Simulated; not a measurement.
MgSnP2: input, output and frames of a trajectory

Theory: DFT PBEsol, scalar-relativistic, plane waves, PAW. The runs took a 420 eV cutoff, a shifted (0.5, 0.5, 0.5 steps) 2×2×2 mesh and Fermi–Dirac smearing (0.1 eV). The mesh is coarse. No spin polarisation.

16 atoms, starting at 1.04 times the perfect crystal's volume (space group I-42d, the cell as given, not relaxed at this level); Nosé–Hoover thermostat at 1200 K, fixed cell; 54 steps of 3 fs. The run is short and not equilibrated.

Self-consistency was reached.

Command:
```bash
dft run input.yaml --threads 4 --pin off --max-ram 5120MiB --backend cpu --events-out ev --progress --plain --runs-dir out
```

Input:
```yaml
crystal:
  lattice:
    - [2.9890690732, -2.9890690732, 5.8193354503]
    - [2.9890690732, -2.9890690732, -5.8193354503]
    - [5.9781381464, 5.9781381464, 0.0]
  atoms:
    - { symbol: Mg, position: [0.5, 0.0, 0.25] }
    - { symbol: Mg, position: [0.0, 0.5, 0.75] }
    - { symbol: Mg, position: [0.5, 0.5, 0.0] }
    - { symbol: Mg, position: [0.0, 0.0, 0.5] }
    - { symbol: Sn, position: [0.0, 0.5, 0.25] }
    - { symbol: Sn, position: [0.5, 0.0, 0.75] }
    - { symbol: Sn, position: [0.0, 0.0, 0.0] }
    - { symbol: Sn, position: [0.5, 0.5, 0.5] }
    - { symbol: P, position: [0.877220765, 0.127220765, 0.247779235] }
    - { symbol: P, position: [0.377220765, 0.627220765, 0.747779235] }
    - { symbol: P, position: [0.877220765, 0.627220765, 0.002220765] }
    - { symbol: P, position: [0.377220765, 0.127220765, 0.502220765] }
    - { symbol: P, position: [0.872779235, 0.622779235, 0.497779235] }
    - { symbol: P, position: [0.372779235, 0.122779235, 0.997779235] }
    - { symbol: P, position: [0.372779235, 0.622779235, 0.252220765] }
    - { symbol: P, position: [0.872779235, 0.122779235, 0.752220765] }
basis:
  ecutwfc: 420
kpoints:
  mp_grid: { grid: [2, 2, 2], shift: [0.5, 0.5, 0.5] }
hamiltonian:
  xc: pbesol
scf:
  occupations: { method: fermi_dirac, width: 0.1034 }
  lower_state_search: "off"
  convergence: { dr2_threshold: 1.0e-07 }
output:
  forces: true
  stress: true
md:
  timestep: 3.0
  n_steps: 54
  ensemble: nvt_nose_hoover
  temperature: 1200.0
  initial_velocities: maxwell_boltzmann
  seed: 76813
```

Output (its end):
```
...
SCF converged after 7 iterations
Free energy (F): -37370.959423 eV
Harris-Foulkes:  -37370.959423 eV  (|F-HF|=1.69e-8)
Internal energy: -37370.957858 eV  (E = F + TS)
E sigma→0 (E₀):  -37370.958641 eV
Entropy (-TS):   -0.001565 eV (-0.098 meV/atom)
Fermi energy:    5.673859 eV
--- Per-component energies (eV) ---
  E_band       = -2012.103476
  E_kinetic    = 1598.263985
  E_local      = -12483.017343  (includes V_loc(G=0)·N_el)
  E_nonlocal   = 539.232556
  E_hartree    = 5472.473510
  E_xc         = -2108.100559
  E_vxc        = -1007.795100  (∫ρ·V_xc dr)
  E_paw        = -21829.280851  (= ΣΔE_a)
  E_vpaw       = -1603.735420  (= ΣTr[D̂ρ^β])
  E_aug_tail   = 0.000014  (compensation charges beyond the density's cutoff)
  E_ewald      = -8562.272745
  E_core_change = 1.743577  (= ΣΔE_core)
  E_smearing   = -0.001565  (= −TS)
  E_closure    = 0.000000  (closes the sum)
  Σ components = -37370.959423   (vs F -37370.959423, Δ=0.00e0)
--- Forces (eV/Å), atoms counted from 1 ---
  atom   1  Mg     0.16132612    -1.01548808     0.11389821
  atom   2  Mg    -0.38381172    -0.51273773     0.53772501
  atom   3  Mg     0.26148144    -0.10731821    -0.97879840
  atom   4  Mg     0.73543939     0.21012307     0.09125001
  atom   5  Sn     0.17326654     0.18998615    -1.28256741
  atom   6  Sn     0.27294344    -0.36186548     0.30391459
  atom   7  Sn     0.46211498     0.23166305     0.31436012
  atom   8  Sn    -0.05769461     0.24026646     0.01727218
  atom   9  P     -1.11895075    -0.30008521    -0.40861755
  atom  10  P     -0.52517443    -0.01467299     0.52937337
  atom  11  P      0.97405371     0.55671506    -0.02198711
  atom  12  P      1.51792431    -0.04787308    -0.78141711
  atom  13  P     -1.33444323     0.58625641     0.10519229
  atom  14  P     -1.19238837     0.44928738     0.91772995
  atom  15  P      0.50588556     0.02027021     1.39664798
  atom  16  P     -0.45193700    -0.12453296    -0.85396617
  max |Σ_I F_I| component: 3.54e-5 eV/Å
--- Stress (GPa, compression-positive) ---
       -3.111432      -0.948739      -0.290215
       -0.948739      -2.296278       0.494327
       -0.290215       0.494327      -2.288797
  P = ⅓ Tr σ = -2.5655 GPa (-25.655 kbar)
--- MD trajectory: 54 steps, t = 0.0 → 162.0 fs ---
  final state: T = 1069.9 K   F+E_penalty+E_count = -37370.95942335 eV   E_kin = 2.074353 eV
  conserved energy: peak-to-peak 1.349e-2 eV (8.429e-4 eV/atom) over 162.0 fs
```

Frames along the run (Å, eV/Å; dE is the potential energy from the first frame):

```xyz
16
Lattice="2.989 -2.989 5.819 2.989 -2.989 -5.819 5.978 5.978 0.000" Properties=species:S:1:pos:R:3:forces:R:3 pbc="T T T" time_fs=0.00 dE_eV=0.0000 T_K=1200
Mg    2.989    0.000    2.910    0.000    0.000   -0.004
Mg    5.978    2.989   -2.910    0.000    0.000   -0.004
Mg    2.989   -2.989    0.000    0.000    0.000   -0.004
Mg    2.989    2.989    0.000    0.000    0.000   -0.004
Sn    2.989    0.000   -2.910    0.000    0.000   -0.033
Sn    5.978    2.989    2.910    0.000    0.000   -0.033
Sn    0.000    0.000    0.000    0.000    0.000   -0.033
Sn    5.978    0.000    0.000    0.000    0.000   -0.033
P     4.484   -1.521    4.365   -0.012   -0.057    0.019
P     7.473    1.468   -1.455   -0.012   -0.057    0.019
P     4.510   -4.484    1.455    0.057    0.012    0.019
P     4.510    1.495    1.455    0.057    0.012    0.019
P     7.446   -1.495    1.455   -0.057   -0.012    0.019
P     7.446    4.484    1.455   -0.057   -0.012    0.019
P     4.484   -1.468   -1.455    0.012    0.057    0.019
P     7.473    1.521    4.365    0.012    0.057    0.019
16
Lattice="2.989 -2.989 5.819 2.989 -2.989 -5.819 5.978 5.978 0.000" Properties=species:S:1:pos:R:3:forces:R:3 pbc="T T T" time_fs=12.00 dE_eV=0.7482 T_K=818
Mg    2.980    0.013    2.800    0.333    0.151    0.164
Mg    6.007    2.986   -2.788   -0.356    0.257   -1.185
Mg    3.062   -2.990   -0.083   -0.336   -0.370    0.564
Mg    3.027    3.104   -0.101   -0.910   -0.822    0.772
Sn    2.951    0.023   -2.878    0.376   -0.222   -0.206
Sn    5.955    2.990    2.914    0.767    0.473    0.068
Sn    0.023    0.003   -0.002   -0.325   -0.351    0.071
Sn    5.988   -0.052    0.045   -0.576    0.571   -0.723
P     4.464   -1.545    4.389    0.051    0.578   -0.320
P     7.433    1.561   -1.514    0.610   -1.375    0.905
P     4.582   -4.504    1.490   -0.680    0.016   -0.226
P     4.508    1.651    1.420   -0.062   -0.981   -0.293
P     7.432   -1.518    1.444    0.277    0.064    0.459
P     7.505    4.530    1.374   -0.247   -0.816    0.361
P     4.422   -1.569   -1.543    0.773    1.002    0.256
P     7.484    1.395    4.408    0.304    1.825   -0.666
16
Lattice="2.989 -2.989 5.819 2.989 -2.989 -5.819 5.978 5.978 0.000" Properties=species:S:1:pos:R:3:forces:R:3 pbc="T T T" time_fs=24.00 dE_eV=1.6828 T_K=344
Mg    2.990    0.035    2.699    0.452    0.285    0.292
Mg    6.017    2.997   -2.732   -0.445    0.342   -1.788
Mg    3.117   -3.011   -0.136   -0.525   -0.550    0.858
Mg    3.014    3.175   -0.160   -1.450   -1.230    1.168
Sn    2.918    0.043   -2.849    0.672   -0.426   -0.340
Sn    5.940    2.995    2.920    1.101    0.672    0.072
Sn    0.041    0.002   -0.002   -0.463   -0.483    0.176
Sn    5.992   -0.098    0.082   -0.869    0.993   -1.146
P     4.446   -1.544    4.400    0.062    0.937   -0.497
P     7.420    1.595   -1.533    0.981   -1.983    1.333
P     4.625   -4.524    1.515   -1.007    0.039   -0.374
P     4.504    1.765    1.373   -0.042   -1.560   -0.353
P     7.429   -1.539    1.454    0.369    0.086    0.697
P     7.553    4.541    1.309   -0.344   -1.145    0.503
P     4.394   -1.626   -1.621    1.067    1.389    0.339
P     7.509    1.347    4.424    0.441    2.635   -0.942
16
Lattice="2.989 -2.989 5.819 2.989 -2.989 -5.819 5.978 5.978 0.000" Properties=species:S:1:pos:R:3:forces:R:3 pbc="T T T" time_fs=36.00 dE_eV=1.3515 T_K=524
Mg    3.024    0.072    2.614    0.295    0.196    0.293
Mg    6.004    3.024   -2.771    0.064   -0.223   -1.191
Mg    3.145   -3.062   -0.142   -0.299   -0.300    0.580
Mg    2.925    3.180   -0.157   -0.454   -0.621    0.426
Sn    2.891    0.059   -2.824    0.745   -0.570   -0.420
Sn    5.938    3.009    2.926    1.120    0.483   -0.179
Sn    0.056   -0.004   -0.001   -0.273   -0.300    0.198
Sn    5.986   -0.132    0.106   -0.814    1.066   -1.305
P     4.431   -1.503    4.390   -0.121    0.780   -0.457
P     7.447    1.545   -1.497    0.281   -1.297    0.870
P     4.625   -4.542    1.524   -0.815    0.148   -0.367
P     4.498    1.812    1.310    0.264   -1.590   -0.113
P     7.442   -1.556    1.494    0.114    0.247    0.665
P     7.587    4.503    1.266   -0.434   -0.887    0.610
P     4.411   -1.624   -1.683    0.833    1.098    0.742
P     7.549    1.412    4.400   -0.505    1.771   -0.354
16
Lattice="2.989 -2.989 5.819 2.989 -2.989 -5.819 5.978 5.978 0.000" Properties=species:S:1:pos:R:3:forces:R:3 pbc="T T T" time_fs=51.00 dE_eV=0.8731 T_K=813
Mg    3.088    0.132    2.528   -0.196   -0.193    0.318
Mg    5.991    3.042   -2.908    0.152   -0.416    0.318
Mg    3.157   -3.148   -0.108    0.008    0.196   -0.090
Mg    2.782    3.140   -0.122    0.796    0.110   -0.079
Sn    2.870    0.069   -2.798    0.533   -0.564   -0.325
Sn    5.954    3.033    2.930    0.797    0.101   -0.665
Sn    0.070   -0.017    0.003    0.184    0.213    0.183
Sn    5.966   -0.160    0.116   -0.393    0.735   -1.111
P     4.401   -1.406    4.348   -0.427   -0.053   -0.322
P     7.495    1.404   -1.398   -0.599   -0.031    0.070
P     4.579   -4.554    1.513    0.031    0.313   -0.191
P     4.511    1.775    1.225    0.629   -0.921    0.178
P     7.462   -1.562    1.584   -0.412    0.359    0.125
P     7.601    4.402    1.250   -0.538   -0.004    0.628
P     4.484   -1.556   -1.712    0.296    0.353    1.144
P     7.569    1.597    4.346   -0.861   -0.196   -0.180
16
Lattice="2.989 -2.989 5.819 2.989 -2.989 -5.819 5.978 5.978 0.000" Properties=species:S:1:pos:R:3:forces:R:3 pbc="T T T" time_fs=63.00 dE_eV=1.2416 T_K=671
Mg    3.130    0.172    2.479   -0.620   -0.466    0.455
Mg    5.990    3.030   -3.009    0.033   -0.147    1.195
Mg    3.166   -3.209   -0.082   -0.049    0.515   -0.524
Mg    2.708    3.111   -0.094    1.137    0.368    0.006
Sn    2.859    0.071   -2.781    0.295   -0.443   -0.116
Sn    5.977    3.056    2.925    0.052    0.067   -0.986
Sn    0.083   -0.025    0.010    0.299    0.490    0.059
Sn    5.943   -0.172    0.109    0.082    0.252   -0.652
P     4.357   -1.325    4.297   -0.393   -0.723   -0.130
P     7.509    1.282   -1.310   -0.603    0.753   -0.503
P     4.538   -4.550    1.495    0.784    0.279    0.082
P     4.550    1.695    1.162    0.523    0.010    0.326
P     7.461   -1.549    1.666   -0.680    0.120   -0.578
P     7.586    4.316    1.268   -0.460    0.718    0.383
P     4.560   -1.479   -1.681   -0.202   -0.247    0.891
P     7.545    1.747    4.293   -0.197   -1.545    0.090
16
Lattice="2.989 -2.989 5.819 2.989 -2.989 -5.819 5.978 5.978 0.000" Properties=species:S:1:pos:R:3:forces:R:3 pbc="T T T" time_fs=75.00 dE_eV=1.8915 T_K=376
Mg    3.139    0.187    2.453   -0.810   -0.431    0.461
Mg    5.992    3.010   -3.046    0.070    0.124    1.415
Mg    3.171   -3.242   -0.084   -0.190    0.682   -0.646
Mg    2.696    3.100   -0.066    0.990    0.317   -0.059
Sn    2.852    0.067   -2.765    0.137   -0.308    0.082
Sn    6.001    3.079    2.908   -0.984    0.115   -1.007
Sn    0.100   -0.027    0.017    0.084    0.566   -0.215
Sn    5.921   -0.182    0.094    0.716   -0.259    0.066
P     4.295   -1.272    4.239    0.035   -1.028    0.347
P     7.497    1.189   -1.242   -0.105    1.313   -1.082
P     4.531   -4.533    1.479    1.033    0.040    0.368
P     4.613    1.613    1.112   -0.100    0.981    0.674
P     7.429   -1.530    1.726   -0.596   -0.129   -1.079
P     7.550    4.259    1.303   -0.069    1.220   -0.122
P     4.630   -1.410   -1.610   -0.909   -0.912    0.036
P     7.511    1.834    4.244    0.698   -2.291    0.761
16
Lattice="2.989 -2.989 5.819 2.989 -2.989 -5.819 5.978 5.978 0.000" Properties=species:S:1:pos:R:3:forces:R:3 pbc="T T T" time_fs=87.00 dE_eV=2.1099 T_K=290
Mg    3.102    0.179    2.453   -0.664   -0.149    0.269
Mg    5.998    2.995   -3.005    0.091    0.161    1.094
Mg    3.167   -3.239   -0.122   -0.137    0.578   -0.323
Mg    2.740    3.106   -0.040    0.630    0.163   -0.272
Sn    2.846    0.059   -2.748    0.076   -0.179    0.156
Sn    6.016    3.105    2.879   -1.370   -0.337   -0.377
Sn    0.119   -0.023    0.022   -0.251    0.568   -0.454
Sn    5.906   -0.195    0.079    1.359   -0.356    0.767
P     4.232   -1.264    4.195    0.595   -1.035    0.864
P     7.480    1.150   -1.220    0.306    1.533   -1.411
P     4.568   -4.514    1.478    0.590   -0.193    0.392
P     4.674    1.571    1.092   -0.842    1.512    1.093
P     7.371   -1.516    1.740   -0.051   -0.115   -1.101
P     7.511    4.254    1.334    0.530    1.412   -0.658
P     4.660   -1.381   -1.535   -1.627   -1.490   -0.994
P     7.505    1.824    4.226    0.766   -2.073    0.955
16
Lattice="2.989 -2.989 5.819 2.989 -2.989 -5.819 5.978 5.978 0.000" Properties=species:S:1:pos:R:3:forces:R:3 pbc="T T T" time_fs=99.00 dE_eV=1.5151 T_K=637
Mg    3.026    0.161    2.469   -0.268    0.107    0.179
Mg    6.010    2.988   -2.900    0.110   -0.033    0.437
Mg    3.155   -3.202   -0.180   -0.001    0.280    0.236
Mg    2.823    3.123   -0.029    0.253    0.063   -0.368
Sn    2.841    0.048   -2.728    0.141   -0.038    0.023
Sn    6.015    3.128    2.844   -0.744   -1.027    0.372
Sn    0.136   -0.012    0.021   -0.627    0.488   -0.568
Sn    5.907   -0.213    0.072    1.216    0.166    0.648
P     4.193   -1.302    4.186    0.925   -0.731    0.962
P     7.474    1.179   -1.260    0.132    1.199   -1.161
P     4.632   -4.502    1.495   -0.211   -0.323    0.156
P     4.701    1.593    1.119   -1.004    1.023    0.971
P     7.307   -1.505    1.707    0.679   -0.089   -0.622
P     7.493    4.311    1.338    0.875    1.012   -0.745
P     4.621   -1.415   -1.499   -1.504   -1.196   -1.118
P     7.531    1.721    4.248    0.028   -0.901    0.597
16
Lattice="2.989 -2.989 5.819 2.989 -2.989 -5.819 5.978 5.978 0.000" Properties=species:S:1:pos:R:3:forces:R:3 pbc="T T T" time_fs=111.00 dE_eV=1.0544 T_K=944
Mg    2.932    0.148    2.497    0.302    0.324    0.335
Mg    6.029    2.978   -2.765    0.219   -0.237   -0.467
Mg    3.141   -3.148   -0.227   -0.122   -0.195    0.828
Mg    2.924    3.144   -0.038   -0.209   -0.052   -0.227
Sn    2.837    0.037   -2.707    0.309    0.086   -0.344
Sn    6.006    3.140    2.812    0.276   -1.116    0.547
Sn    0.145    0.005    0.014   -1.065    0.239   -0.500
Sn    5.921   -0.229    0.072    0.246    0.855   -0.263
P     4.192   -1.374    4.220    0.952   -0.017    0.536
P     7.473    1.262   -1.353   -0.227    0.406   -0.383
P     4.690   -4.504    1.519   -0.921   -0.359   -0.122
P     4.686    1.661    1.190   -0.744   -0.162    0.359
P     7.272   -1.500    1.644    1.208   -0.323    0.176
P     7.513    4.416    1.310    0.691   -0.102   -0.301
P     4.515   -1.502   -1.509   -0.322    0.034   -0.473
P     7.560    1.573    4.300   -0.592    0.620    0.300
16
Lattice="2.989 -2.989 5.819 2.989 -2.989 -5.819 5.978 5.978 0.000" Properties=species:S:1:pos:R:3:forces:R:3 pbc="T T T" time_fs=126.00 dE_eV=1.7744 T_K=647
Mg    2.837    0.160    2.563    0.909    0.479    0.547
Mg    6.069    2.951   -2.633   -0.193    0.251   -1.604
Mg    3.109   -3.098   -0.217   -0.484   -0.825    1.347
Mg    3.034    3.165   -0.064   -1.033   -0.427    0.325
Sn    2.838    0.024   -2.686    0.494    0.100   -1.022
Sn    6.000    3.138    2.779    1.170   -0.537    0.544
Sn    0.140    0.031   -0.002   -1.508   -0.350   -0.049
Sn    5.942   -0.235    0.067   -0.594    1.279   -0.896
P     4.252   -1.463    4.294    0.769    1.131   -0.226
P     7.461    1.390   -1.493    0.188   -0.988    0.884
P     4.707   -4.529    1.543   -1.259   -0.202   -0.263
P     4.618    1.733    1.303   -0.430   -1.337   -0.319
P     7.301   -1.515    1.576    1.135   -0.506    0.778
P     7.579    4.539    1.256    0.120   -1.362    0.208
P     4.362   -1.608   -1.553    1.115    1.221    0.042
P     7.562    1.425    4.384   -0.397    2.072   -0.295
16
Lattice="2.989 -2.989 5.819 2.989 -2.989 -5.819 5.978 5.978 0.000" Properties=species:S:1:pos:R:3:forces:R:3 pbc="T T T" time_fs=138.00 dE_eV=2.0145 T_K=557
Mg    2.813    0.197    2.651    0.980    0.088    0.306
Mg    6.090    2.942   -2.621   -0.907    0.885   -1.861
Mg    3.055   -3.105   -0.127   -0.213   -0.737    0.881
Mg    3.063    3.157   -0.068   -1.320   -0.692    0.614
Sn    2.845    0.014   -2.682    0.496    0.082   -1.551
Sn    6.009    3.129    2.758    1.295   -0.247    0.516
Sn    0.116    0.048   -0.017   -1.319   -0.641    0.245
Sn    5.953   -0.224    0.051   -0.548    1.051   -0.673
P     4.342   -1.484    4.348    0.376    1.513   -0.363
P     7.459    1.451   -1.569    0.741   -1.732    1.547
P     4.659   -4.560    1.551   -0.988    0.064   -0.178
P     4.540    1.731    1.384   -0.006   -1.496   -0.517
P     7.382   -1.551    1.555    0.386   -0.174    0.628
P     7.642    4.579    1.221   -0.362   -1.215    0.553
P     4.284   -1.641   -1.587    1.239    0.978    0.759
P     7.544    1.401    4.440    0.150    2.274   -0.905
16
Lattice="2.989 -2.989 5.819 2.989 -2.989 -5.819 5.978 5.978 0.000" Properties=species:S:1:pos:R:3:forces:R:3 pbc="T T T" time_fs=150.00 dE_eV=1.3781 T_K=922
Mg    2.843    0.240    2.759    0.710   -0.596    0.006
Mg    6.064    2.978   -2.711   -0.685    0.298   -0.906
Mg    2.988   -3.154    0.015    0.256   -0.487   -0.137
Mg    3.021    3.111   -0.039   -0.498   -0.388    0.249
Sn    2.858    0.005   -2.695    0.324    0.144   -1.723
Sn    6.034    3.116    2.743    0.950   -0.321    0.379
Sn    0.076    0.059   -0.030   -0.502   -0.370    0.255
Sn    5.959   -0.200    0.028   -0.273    0.629   -0.307
P     4.449   -1.441    4.389   -0.336    0.954   -0.176
P     7.485    1.442   -1.580    0.165   -1.003    1.237
P     4.566   -4.589    1.550   -0.220    0.370   -0.078
P     4.460    1.664    1.443    0.779   -0.933   -0.592
P     7.482   -1.595    1.562   -0.586    0.311    0.356
P     7.691    4.568    1.209   -0.903   -0.305    0.907
P     4.259   -1.632   -1.587    0.875    0.351    1.483
P     7.528    1.476    4.459   -0.057    1.346   -0.954
16
Lattice="2.989 -2.989 5.819 2.989 -2.989 -5.819 5.978 5.978 0.000" Properties=species:S:1:pos:R:3:forces:R:3 pbc="T T T" time_fs=162.00 dE_eV=1.1887 T_K=1070
Mg    2.915    0.251    2.872    0.161   -1.015    0.114
Mg    5.998    3.032   -2.854   -0.384   -0.513    0.538
Mg    2.932   -3.233    0.153    0.261   -0.107   -0.979
Mg    2.952    3.042    0.005    0.735    0.210    0.091
Sn    2.875   -0.003   -2.729    0.173    0.190   -1.283
Sn    6.070    3.099    2.733    0.273   -0.362    0.304
Sn    0.030    0.065   -0.040    0.462    0.232    0.314
Sn    5.961   -0.168    0.000   -0.058    0.240    0.017
P     4.544   -1.356    4.420   -1.119   -0.300   -0.409
P     7.520    1.387   -1.537   -0.525   -0.015    0.529
P     4.462   -4.602    1.545    0.974    0.557   -0.022
P     4.413    1.554    1.477    1.518   -0.048   -0.781
P     7.559   -1.628    1.586   -1.334    0.586    0.105
P     7.700    4.542    1.237   -1.192    0.449    0.918
P     4.273   -1.606   -1.523    0.506    0.020    1.397
P     7.510    1.611    4.436   -0.452   -0.125   -0.854
```

Wall-clock times with 16 atoms in the input: PBEsol single point, 2 s; PBEsol dynamics run, 72 s. They ran on 4 threads (processor not recorded). Each time covers all that its run computed. The program was a development build.
